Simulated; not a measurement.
# GdAlO3 (Pm-3m): band structure with PBEsol

Aim: the band structure of GdAlO3 with PBEsol.

All numbers are computed with an electronic-structure code; they aren't measurements. Logs are shortened: lines on timing, memory, paths and dates and some standing lists are left out, and cuts for length are marked.

### 1 The crystal as given

It takes space group Pm-3m (No. 221, cubic). Conventional cell: a = 3.735 Å, b = 3.735 Å, c = 3.735 Å, α = 90.00°, β = 90.00°, γ = 90.00°. Gd (site symmetry m-3m) is surrounded by 12 O at 2.64 Å. Al (site symmetry m-3m) has 6 O at 1.87 Å as nearest neighbours. Around O (site symmetry 4/mmm) lie 2 Al at 1.87 Å.

The cell comes from a database or a generator and needn't be the stable form of this composition.

### 2 Band structure, PBEsol, collinear spin, ferromagnetic start

Input file input.yaml:

```yaml
crystal:
  lattice:
    - [3.735328, 0.0, 0.0]
    - [0.0, 3.735328, 0.0]
    - [0.0, 0.0, 3.735328]
  atoms:
    - { symbol: Gd, position: [0.0, 0.0, 0.0], spin: 7.0 }
    - { symbol: Al, position: [0.5, 0.5, 0.5] }
    - { symbol: O, position: [0.5, 0.5, 0.0] }
    - { symbol: O, position: [0.5, 0.0, 0.5] }
    - { symbol: O, position: [0.0, 0.5, 0.5] }
hamiltonian:
  xc: pbesol
  pseudopotentials: { kind: paw }
magnetization:
  spin_polarized: true
kpoints:
  mp_grid: { grid: [7, 7, 7] }
  band_path:
    path:
      - [[0.0, 0.0, 0.0], [0.0, 0.5, 0.0], [0.5, 0.5, 0.0], [0.0, 0.0, 0.0], [0.5, 0.5, 0.5], [0.0, 0.5, 0.0]]
      - [[0.5, 0.5, 0.0], [0.5, 0.5, 0.5]]
    npoints: 14
scf:
  occupations: { method: fermi_dirac, width: 0.05 }
  n_extra_bands: 12
output:
  forces: true
  stress: true
  eigenvalues: true
  fatbands: true
```

Potentials or basis: built-in PAW.

On the command line:

```console
$ dft run input.yaml --threads 2 --pin off --max-ram 5632MiB --backend cpu --events-out ev --progress --plain --runs-dir out
```

The program printed:

```text
Warning: RAYON_NUM_THREADS=2 ignored (pool sized by the plan → 2); use --threads N
Gd: projections on atomic orbitals take those of the free atom [Kr 4d10] 4f7 5s2 5p6 5d1 6s2, of charge +0.00 (hamiltonian.pseudopotentials.projection_atoms); the dataset's partial waves leave at most 2.5e-4 of an orbital's norm unspanned inside its sphere
scf.n_extra_bands = 12 over 20 filled bands (N_el = 39.0): the run solves 32 bands
Engine: dft, aarch64-unknown-linux-gnu
Pseudopotentials: kind: paw
Pseudopotential: Gd, paw, valence charge 18, recommended cutoff 420 eV (normal), Gd.paw
Pseudopotential: Al, paw, valence charge 3, recommended cutoff 420 eV (normal), Al.paw
Pseudopotential: O, paw, valence charge 6, recommended cutoff 420 eV (normal), O.paw
Functional definition: PBEsol
  exchange = pbesol_x
  correlation = pbesol_c
Crystal: 5 atoms, lattice volume = 52.118 Å³
Basis set: ecut = 420 eV, 1021 PW (Γ), exchange–correlation on 50×50×50 points (8 copies of the dense FFT grid, shifted against one another)
Bands: 32, of which v1, the nominal top of the filled ones, is band 20 counted from 1 (19 counted from 0)
Symmetry: 48 space group operations
Space group: Pm-3m (ITA 221), of the structure as read, at distance tolerance 3.7e-5 Å
Magnetic group: BNS 221.92 (UNI 1594), of the structure as read, at distance tolerance 3.7e-5 Å
k-points: 20 of 343
Non-local potential: Gd, projectors of the file, l = 0: 3, l = 1: 2, l = 2: 2, l = 3: 3
Non-local potential: Al, projectors of the file, l = 0: 2, l = 1: 2, l = 2: 1
Non-local potential: O, projectors of the file, l = 0: 2, l = 1: 2, l = 2: 1
PAW form: soft (Blöchl's): semilocal exchange-correlation on the pseudo side does not see the compensation charge
PAW frozen core: Gd, regenerated for the run's functional, and the local potential with it (the file was generated under x = pbe(κ = 0.804, μ = 0.2195149727645171), c = pbe(β = 0.06672455060314922))
PAW frozen core: Al, regenerated for the run's functional, and the local potential with it (the file was generated under x = pbe(κ = 0.804, μ = 0.2195149727645171), c = pbe(β = 0.06672455060314922))
PAW frozen core: O, regenerated for the run's functional, and the local potential with it (the file was generated under x = pbe(κ = 0.804, μ = 0.2195149727645171), c = pbe(β = 0.06672455060314922))
PAW one-centre angular grid: Gd, 590 points (default); XC on 64 Gauss nodes
PAW one-centre angular grid: Al, 110 points (default); XC on 64 Gauss nodes
PAW one-centre angular grid: O, 110 points (default); XC on 64 Gauss nodes
Initial density: superposition of atomic densities (chi_scale 0.1, normalization cell, long waves kept (reshape's long-wave potential 0.00 eV rms))
Starting moments: Σ|m| = 7 μB on 1 of 5 sites
Initial wavefunctions: pseudopotential atomic-orbital guess
Functional: x = pbesol(κ = 0.804, μ = 0.12345679012345678), c = pbesol(β = 0.046)
SCF iter   1: F=—  HF=-11444.750451 eV  |F-HF|=—  |Δ(HF+E_count)|=         —  Δρ=5.29e-2 (↑5.29e-2 ↓3.80e-2)  dr2=4.60e0  dr2_m=1.20e-1  M=6.915 μB ∫|m|=6.915 μB  β_m=0.30  ethr=3.10e-3  ⟨swp⟩=5.5  Hψ=4986  notcnv=0  defer=9
Mixer restart at iter 1: flushing history
preconditioner: auto → Resta (q_TF=auto, 2.600 Å⁻¹)  ε∞=5.6  [insulator: Δε(μ)=0.166 eV  Ē_g=14.636 eV  σ=0.050 eV  W_gap=0.65  n_scr=18 (ndim 8)  ℏωp=31.3 eV  f_vac=0.000  D(μ)=1.23/eV (n_scr^D=6)  ε∞_Penn≈5.6]
spin=Collinear: Resta preconditioning applied to the charge; magnetization (m = ρ↑ − ρ↓) channel mixes plain (no charge-response kernel on spin).
SCF iter   2: F=—  HF=-11443.913040 eV  |F-HF|=—  |Δ(HF+E_count)|=   8.37e-1  Δρ=3.06e-2 (↑3.06e-2 ↓2.15e-2)  dr2=1.18e0  dr2_m=1.03e-1  M=6.995 μB ∫|m|=6.995 μB  β_m=0.41  ethr=3.10e-3  ⟨swp⟩=2.5  Hψ=2678  notcnv=0  defer=120
SCF iter   3: F=—  HF=-11443.652924 eV  |F-HF|=—  |Δ(HF+E_count)|=   2.60e-1  Δρ=1.50e-2 (↑1.50e-2 ↓1.42e-2)  dr2=2.51e-1  dr2_m=4.42e-2  M=7.000 μB ∫|m|=7.000 μB  β_m=0.59  ethr=3.03e-3  ⟨swp⟩=2.0  Hψ=1820  notcnv=0  defer=118
SCF iter   4: F=—  HF=-11443.771176 eV  |F-HF|=—  |Δ(HF+E_count)|=   1.18e-1  Δρ=9.11e-3 (↑2.55e-3 ↓9.11e-3)  dr2=4.36e-2  dr2_m=8.55e-3  M=7.000 μB ∫|m|=7.004 μB  β_m=0.79  ethr=6.44e-4  ⟨swp⟩=2.5  Hψ=2661  notcnv=0  defer=116
SCF iter   5: F=—  HF=-11443.844467 eV  |F-HF|=—  |Δ(HF+E_count)|=   7.33e-2  Δρ=1.32e-3 (↑7.06e-4 ↓1.32e-3)  dr2=1.84e-3  dr2_m=1.66e-4  M=7.000 μB ∫|m|=7.002 μB  β_m=0.83  ethr=1.12e-4  ⟨swp⟩=2.5  Hψ=2624  notcnv=0  defer=116
SCF iter   6: F=—  HF=-11443.843941 eV  |F-HF|=—  |Δ(HF+E_count)|=   5.26e-4  Δρ=6.82e-4 (↑2.59e-4 ↓6.82e-4)  dr2=3.82e-4  dr2_m=6.51e-5  M=7.000 μB ∫|m|=7.001 μB  β_m=0.92  ethr=4.72e-6  ⟨swp⟩=2.0  Hψ=2185  notcnv=0  defer=116
SCF iter   7: F=—  HF=-11443.844001 eV  |F-HF|=—  |Δ(HF+E_count)|=   5.97e-5  Δρ=1.75e-4 (↑1.75e-4 ↓1.53e-4)  dr2=3.47e-5  dr2_m=5.48e-7  M=7.000 μB ∫|m|=7.001 μB  β_m=0.82  ethr=9.79e-7  ⟨swp⟩=2.1  Hψ=2019  notcnv=0  defer=116
SCF iter   8: F=—  HF=-11443.843368 eV  |F-HF|=—  |Δ(HF+E_count)|=   6.32e-4  Δρ=4.47e-5 (↑4.47e-5 ↓3.65e-5)  dr2=1.70e-6  dr2_m=3.16e-8  M=7.000 μB ∫|m|=7.001 μB  β_m=0.81  ethr=8.89e-8  ⟨swp⟩=2.1  Hψ=2022  notcnv=0  defer=116
SCF iter   9: F=—  HF=-11443.843367 eV  |F-HF|=—  |Δ(HF+E_count)|=   1.10e-6  Δρ=7.34e-6 (↑6.96e-6 ↓7.34e-6)  dr2=5.67e-8  dr2_m=1.98e-10  M=7.000 μB ∫|m|=7.001 μB  β_m=0.90  ethr=4.35e-9  ⟨swp⟩=2.1  Hψ=1967  notcnv=0  defer=116
SCF iter  10: F=-11443.843367 eV  HF=-11443.843367 eV  |F-HF|=4.63e-9  |Δ(HF+E_count)|=   1.91e-8  Δρ=2.07e-6 (↑1.07e-6 ↓2.07e-6)  dr2=3.03e-9  dr2_m=2.64e-10  M=7.000 μB ∫|m|=7.001 μB  ethr=1.45e-10  ⟨swp⟩=8.1  Hψ=5469  notcnv=0
SCF 1 converged in 10 iterations: F = -11443.843367 eV  dr2 = 3.03e-9
NSCF: frozen V_eff on 86 k-points
SCF converged after 10 iterations
Magnetization: 7.0000 μB (23.0000 up, 16.0000 down)
Absolute magnetization: 7.0006 μB (∫|ρ↑−ρ↓|, with the PAW one-centre terms)
Spin contamination: 0.0070 ħ² per cell (⟨S²⟩ above its minimum at these occupations)
Per-site moments (μB) at R_I (Å): [(6.881301094918971, 1.0895262504868435), (-0.0001104378682023295, 0.7704114), (0.007877319521845965, 0.7704114), (0.00787731952184568, 0.7704114), (0.007877319521846032, 0.7704114)]
Free energy (F): -11443.843367 eV
Harris-Foulkes:  -11443.843367 eV  (|F-HF|=4.63e-9)
Internal energy: -11443.843367 eV  (E = F + TS)
E sigma→0 (E₀):  -11443.843367 eV
Fermi energy:    13.200891 eV
--- Per-component energies (eV) ---
  E_band       = 98.662893
  E_kinetic    = 958.964062
  E_local      = -2534.693502  (includes V_loc(G=0)·N_el)
  E_nonlocal   = 447.674180
  E_hartree    = 1006.295912
  E_xc         = -493.751094
  E_vxc        = -567.607316  (∫ρ·V_xc dr)
  E_paw        = -7260.339247  (= ΣΔE_a)
  E_vpaw       = -218.271301  (= ΣTr[D̂ρ^β])
  E_aug_tail   = 0.007433  (compensation charges beyond the density's cutoff)
  E_ewald      = -3568.787284
  E_core_change = 0.786174  (= ΣΔE_core)
  E_smearing   = -0.000000  (= −TS)
  E_closure    = 0.000000  (closes the sum)
  Σ components = -11443.843367   (vs F -11443.843367, Δ=0.00e0)
--- Forces (eV/Å), atoms counted from 1 ---
  atom   1  Gd    -0.00000000     0.00000000     0.00000000
  atom   2  Al     0.00000000    -0.00000000     0.00000000
  atom   3  O      0.00000000    -0.00000000     0.00000000
  atom   4  O      0.00000000    -0.00000000     0.00000000
  atom   5  O      0.00000000     0.00000000     0.00000000
  max |Σ_I F_I| component: 5.60e-29 eV/Å
--- Stress (GPa, compression-positive) ---
       -6.248354       0.000000       0.000000
        0.000000      -6.248354       0.000000
        0.000000       0.000000      -6.248354
  P = ⅓ Tr σ = -6.2484 GPa (-62.484 kbar)
--- Band table (eV; the first three rows and the last of 40) ---
  k-point 0 ↑: bands = ["-31.3895", "-8.6812", "-8.6812", "-8.6812", "-6.5039", "-3.9686", "-3.9686", "7.0847", "7.0847", "7.0847", "8.8479", "8.8479", "8.8479", "9.1404", "9.2486", "9.2486", "9.2486", "11.2072", "11.2072", "11.2072", "11.7588", "11.7588", "11.7588", "15.0408", "15.0408", "17.0451", "17.0451", "17.0451", "17.6728", "20.5249", "27.4004", "27.4004"]
  k-point 1 ↑: bands = ["-31.3866", "-8.8540", "-8.6725", "-8.6725", "-6.2734", "-4.0315", "-3.9541", "7.1050", "7.1050", "7.1534", "8.8521", "8.8521", "8.8644", "9.1374", "9.2317", "9.2319", "9.2319", "10.7701", "10.9938", "10.9938", "11.2733", "11.6284", "11.6284", "15.4158", "15.6471", "17.1333", "17.5695", "17.5695", "18.2649", "20.9244", "26.7968", "27.4362"]
  k-point 2 ↑: bands = ["-31.3800", "-9.1715", "-8.6528", "-8.6528", "-5.7595", "-4.2466", "-3.9214", "7.1436", "7.1436", "7.4250", "8.8557", "8.8557", "8.9259", "9.1305", "9.1914", "9.1914", "9.1958", "10.0096", "10.2298", "10.6577", "10.6577", "11.3103", "11.3103", "16.3732", "16.7973", "17.3470", "18.7181", "18.7181", "19.6522", "21.9457", "25.7091", "26.8045"]
  k-point 19 ↓: bands = ["-28.3051", "-6.8904", "-6.8024", "-6.8024", "-4.6742", "-4.6580", "-4.6580", "4.5503", "8.4764", "8.6569", "8.6569", "10.4306", "10.4306", "11.9098", "11.9098", "12.0097", "14.2973", "14.2973", "14.3050", "14.4144", "14.5586", "14.5586", "14.6306", "17.9547", "18.0727", "18.0727", "20.1917", "20.1917", "22.1588", "25.1176", "25.7506", "25.7506"]
```

Wall time 9.8 s (2 threads of Arm Neoverse V1, shared host); peak memory 0.39 GiB.

Results:

```
Free energy             : -11443.8434 eV
Pressure                : -6.2 GPa
Band gap on the k mesh  : 1.92 eV, indirect (least direct gap 1.96 eV)
Band gap along the path : 1.84 eV, indirect (least direct gap 1.89 eV)
Net moment              : 7.00 μB per cell
Absolute moment         : 7.00 μB per cell
Site moments            : Gd +6.88; Al -0.00; O +0.01 μB
```

Levels at the corners of the path, in eV from the valence-band top:
Spin up:
| point | band 21 | band 22 | band 23 | band 24 | band 25 | band 26 |
| --- | --- | --- | --- | --- | --- | --- |
| Γ | -0.65 | -0.65 | -0.65 | 2.63 | 2.63 | 4.64 |
| X | -1.89 | -1.46 | -1.46 | 5.08 | 5.16 | 5.35 |
| M | -2.06 | -1.88 | -0.37 | 5.50 | 5.59 | 7.36 |
| Γ | -0.65 | -0.65 | -0.65 | 2.63 | 2.63 | 4.64 |
| R | 0.00 | 0.00 | 0.00 | 4.59 | 4.59 | 4.59 |
| X | -1.89 | -1.46 | -1.46 | 5.08 | 5.16 | 5.35 |
| M | -2.06 | -1.88 | -0.37 | 5.50 | 5.59 | 7.36 |
| R | 0.00 | 0.00 | 0.00 | 4.59 | 4.59 | 4.59 |
Spin down:
| point | band 13 | band 14 | band 15 | band 16 | band 17 | band 18 | band 19 | band 20 |
| --- | --- | --- | --- | --- | --- | --- | --- | --- |
| Γ | -1.77 | -0.64 | -0.64 | -0.64 | 1.95 | 2.07 | 2.07 | 2.07 |
| X | -2.28 | -2.28 | -1.40 | -1.40 | 1.84 | 1.90 | 1.94 | 1.97 |
| M | -2.15 | -2.15 | -1.87 | -0.31 | 1.85 | 1.85 | 1.95 | 1.99 |
| Γ | -1.77 | -0.64 | -0.64 | -0.64 | 1.95 | 2.07 | 2.07 | 2.07 |
| R | -1.83 | -0.32 | -0.32 | -0.32 | 1.89 | 1.89 | 1.89 | 2.02 |
| X | -2.28 | -2.28 | -1.40 | -1.40 | 1.84 | 1.90 | 1.94 | 1.97 |
| M | -2.15 | -2.15 | -1.87 | -0.31 | 1.85 | 1.85 | 1.95 | 1.99 |
| R | -1.83 | -0.32 | -0.32 | -0.32 | 1.89 | 1.89 | 1.89 | 2.02 |

Caveat: the k mesh misses the band edges, so the gap on the mesh is wider than the one along the path; the pressure holds a Pulay correction of +0.8 GPa for the finite cutoff; spin-orbit coupling is left out, which moves the levels of the heavy elements; a cell with one magnetic atom can't hold antiferromagnetic order, which such compounds often take; without U or exact exchange the f levels are misplaced, which can shift volumes; the PAW data sets come from PBE, with cores solved anew for the run's functional, which leaves a small shift of forces and pressure. The state reached can hang on the start; a lower one may exist.

### 3 For comparison

An earlier run on the cell as given: functional PBEsol; potentials or basis built-in PAW; cutoff 420 eV (not typed: the program's choice for these potentials); k mesh 7 × 7 × 7; occupations fermi-dirac, width 0.05 eV; collinear spin, ferromagnetic start; starting moments [7.0, 0.0, 0.0, 0.0, 0.0] μB.

* Pressure: -6.2 GPa
* Band gap on the k mesh: 1.92 eV, indirect (least direct gap 1.96 eV)
* Net moment: 7.00 μB per cell
* Absolute moment: 7.00 μB per cell
* Site moments: Gd +6.88; Al -0.00; O +0.01 μB
